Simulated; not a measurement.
These are results of DFT PBE, scalar-relativistic, plane waves, PAW, not measurements. Cutoff 420 eV, Γ-centred meshes of about 0.25 Å⁻¹ or finer for metals and 0.3 Å⁻¹ for insulators (2π included), Gaussian smearing. No spin polarisation. Cell and atoms relax within the symmetry of the start, first on a coarse mesh.

One candidate of a structure search for Ba2Bi3 was built on the sites of a database cell of Er2Si3 (Pmm2), with a guessed size:

```yaml
crystal:
  lattice:
    - [4.67583, 0.00000, 0.00000]
    - [0.00000, 4.74354, 0.00000]
    - [0.00000, 0.00000, 8.17765]
  atoms:
    - { symbol: Ba, position: [0.00000, 0.50000, 0.00345] }
    - { symbol: Ba, position: [0.50000, 0.50000, 0.49503] }
    - { symbol: Bi, position: [0.50000, 0.00000, 0.81420] }
    - { symbol: Bi, position: [0.50000, 0.00000, 0.15643] }
    - { symbol: Bi, position: [0.00000, 0.00000, 0.35889] }
```

Task: What does it relax into?

Result: It goes from Pmm2 at 36.3 Å³/atom to Pmmm at 40.9 Å³/atom. Conventional cell: a = 4.774 Å, b = 5.238 Å, c = 8.176 Å. Ba on its first site is surrounded by 8 Bi at 3.89 Å; Ba on its second site has 8 Bi at 3.54–3.62 Å; Bi on a site of symmetry mm2 has 1 Bi at 3.19 Å, 2 Bi at 3.45 Å, 2 Ba at 3.62 Å and 4 Ba at 3.89 Å; Bi on a site of symmetry mmm is surrounded by 4 Bi at 3.45 Å and 4 Ba at 3.54 Å.

```
CELL_PARAMETERS angstrom
4.77440 0.00000 0.00000
0.00000 5.23793 0.00000
0.00000 0.00000 8.17639
ATOMIC_POSITIONS crystal
Ba 0.00000 0.50000 0.50000
Ba 0.50000 0.50000 0.00000
Bi 0.50000 0.00000 0.30516
Bi 0.50000 0.00000 0.69484
Bi 0.00000 0.00000 0.00000
```

Task: How far does this end lie above the lowest Ba2Bi3 cell of the search, and what is that cell?

Result: It lies 61 meV/atom above the lowest cell, into which a measured cell (COD) also relaxes. Space group Immm (No. 71), orthorhombic, a = 4.889 Å, b = 7.922 Å, c = 10.265 Å. Ba has 8 Bi at 3.69–3.76 Å, 7 Ba at 4.56–4.89 Å and 2 Bi at 4.57 Å; Bi on a site of symmetry m2m has 3 Bi at 3.26–3.38 Å and 6 Ba at 3.69–3.72 Å; Bi on a site of symmetry mmm is surrounded by 4 Bi at 3.38 Å and 4 Ba at 3.76 Å. Counting all near atoms (those within 1.25 times the shortest distance at each site; a plus sign parts nearer from farther groups; a slash parts the counts of unlike sites), the guess's end has Ba 8/8+10, Bi 8/9 and the lowest cell has Ba 8+3, Bi 4+4/9. The lowest cell has 39.8 Å³/atom and no gap on its mesh; the guess's end has none either.

These runs have no spin–orbit coupling, which can matter for Bi. The guess's end is held by its symmetry and can be a saddle point. Forms with larger cells weren't tried and may lie lower. Some structure types and database cells were kept out of the candidates from the start, so a known form may be missing.

Run times: 5 of the runs behind this (PBE cell relaxation; inputs of 5 atoms) took 2.3 to 5.5 min of wall time each (median 3 min), on one thread of Intel Xeon at 2.7 GHz. Launch command: `dft run input.yaml --threads 1 --pin off --max-ram 2560MiB --backend cpu --events-out ev --progress --plain --runs-dir out`. The hosts were shared with other jobs. The program was a development build.
